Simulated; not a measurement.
Level of theory: DFT PBE, scalar-relativistic, plane waves, PAW. All cells share a 420 eV cutoff and Γ-centred k meshes spaced at most 0.3 Å⁻¹ (0.19 for metals, 2π included).

Temperature and zero-point effects are left out. Only the structures computed here compete, so a lower one can exist. The k mesh leaves about 4 meV/atom of noise in metals. No run is spin-polarised.

4 distinct structures were compared, and only named types are asked about.

Q: Which is lower for TiGe₂, the MoSi2 (C11b) or the fluorite structure, and by how much?

A: The MoSi2 (C11b) structure, by 327 meV/atom. It takes 16.4 Å³/atom against 19.7.

Cost: 7 of the runs behind this (PBE cell relaxation) took 32 s to 9.4 min of wall time each (median 95 s), on one thread of various AMD EPYC, Arm Neoverse and Intel Xeon processors (where recorded). Some shared hosts; development build.
